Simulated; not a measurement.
The cell is COD entry 1537798, as deposited and not checked against the literature; nothing was relaxed. The listed cell was then made from it by scaling, straining or moving an atom.

An input for SnS: DFT, PBE, all-electron LAPW, scalar-relativistic.

```yaml
crystal:
  lattice:
    - [0.0, 2.8805363263, 2.8805363263]
    - [2.8805363263, 0.0, 2.8805363263]
    - [2.8805363263, 2.8805363263, 0.0]
  atoms:
    - { symbol: Sn, position: [0.5, 0.5, 0.5] }
    - { symbol: S, position: [0.0, 0.0, 0.0] }
kpoints:
  mp_grid: { grid: [9, 9, 9] }
scf:
  occupations: { method: fermi_dirac, width: 0.03 }
hamiltonian:
  xc: pbe
  pseudopotentials: { kind: all_electron, lapw: { basis_error: 0.0005 } }
output:
  forces: true
  stress: true
  eigenvalues: true
```

Set-up and iterations as logged by the program (the results part is left out, to be predicted):

```
LAPW: plane waves up to 7.225 Å⁻¹, error target 5.0e-4 eV per atom; small_component_spin mean_spin; S in spheres of 1.284 Å, 14 of its electrons in bands, Dirac shells []; Sn in spheres of 1.597 Å, 22 of its electrons in bands, Dirac shells []
Engine: dft
Pseudopotentials: kind: all_electron
Pseudopotential: Sn, LAPW, valence charge 22, Koelling and Harmon's equation, gaussian nucleus
Pseudopotential: S, LAPW, valence charge 14, Koelling and Harmon's equation, gaussian nucleus
Functional definition: PBE
  parameter kappa = 0.804
  parameter beta = 0.06672455060314922
  exchange = pbe_x(kappa = kappa, mu = beta*pi^2/3)
  correlation = pbe_c(beta = beta)
Crystal: 2 atoms, lattice volume = 47.802 Å³
Basis set: ecut = 198.86814189150263 eV, 307 PW (Γ), exchange–correlation at level 2
Bands: 22, of which v1, the nominal top of the filled ones, is band 18 counted from 1 (17 counted from 0)
Symmetry: 48 space group operations
Space group: Fm-3m (ITA 225), of the structure as read, at distance tolerance 3.6e-5 Å
k-points: 35 of 729
Non-local potential: Sn, projectors of the file, none
Non-local potential: S, projectors of the file, none
Initial density: superposition of atomic densities (chi_scale 0.1, normalization cell, long waves kept (reshape's long-wave potential 0.00 eV rms))
Initial wavefunctions: plane waves of lowest kinetic energy (no species holds an atomic orbital)
Functional: x = pbe(κ = 0.804, μ = 0.2195149727645171), c = pbe(β = 0.06672455060314922)
iter 1 solved again at ethr=2.63e-3 eV; its pass at ethr=1.00e-1 eV (dr2=9.47e-1 eV) is discarded
SCF iter   1: F=—  HF=-178953.235974 eV  |F-HF|=—  |Δ(HF+E_count)|=         —  Δρ=3.05e-2  dr2=9.47e-1  ethr=2.63e-3  ⟨swp⟩=2.0  Hψ=5054  notcnv=0
iter 2 solved again at ethr=1.28e-4 eV; its pass at ethr=2.63e-3 eV (dr2=4.62e-2 eV) is discarded
SCF iter   2: F=—  HF=-178952.961557 eV  |F-HF|=—  |Δ(HF+E_count)|=   2.74e-1  Δρ=8.92e-3  dr2=4.62e-2  ethr=1.28e-4  ⟨swp⟩=2.0  Hψ=4168  notcnv=0
SCF iter   3: F=—  HF=-178952.914852 eV  |F-HF|=—  |Δ(HF+E_count)|=   4.67e-2  Δρ=4.16e-3  dr2=1.14e-2  ethr=1.28e-4  ⟨swp⟩=2.7  Hψ=2483  notcnv=0
SCF iter   4: F=—  HF=-178952.916951 eV  |F-HF|=—  |Δ(HF+E_count)|=         —  Δρ=5.16e-4  dr2=1.28e-4  ethr=3.18e-5  ⟨swp⟩=2.0  Hψ=2448  notcnv=0
the basis was enlarged: its passes take 54.1 KiB over the memory plan, 1 of 1 planned eigensolver slots
SCF iter   5: F=—  HF=-178952.916889 eV  |F-HF|=—  |Δ(HF+E_count)|=   6.28e-5  Δρ=1.41e-4  dr2=1.24e-5  ethr=3.55e-7  ⟨swp⟩=2.6  Hψ=2348  notcnv=0
SCF iter   6: F=—  HF=-178952.916894 eV  |F-HF|=—  |Δ(HF+E_count)|=   4.93e-6  Δρ=2.95e-5  dr2=7.52e-7  ethr=3.45e-8  ⟨swp⟩=3.0  Hψ=2411  notcnv=0
SCF iter   7: F=-178952.916894 eV  HF=-178952.916894 eV  |F-HF|=2.28e-8  |Δ(HF+E_count)|=   2.28e-7  Δρ=4.69e-6  dr2=9.73e-9  ethr=2.09e-9  ⟨swp⟩=2.7  Hψ=2343  notcnv=0
```

Task: What pressure will this run report?

Result: 2.68 GPa (positive in compression).

Cost: a run of the calculation behind this (2 atoms in its input) took 4.7 s on one thread of Intel Xeon Platinum 8488C (Sapphire Rapids), with a peak memory of 0.33 GiB. Command: `dft run input.yaml --threads 1 --pin off --max-ram 3072MiB --backend cpu --events-out ev --progress --plain --runs-dir out`. The host was shared with other jobs. The program was a development build.
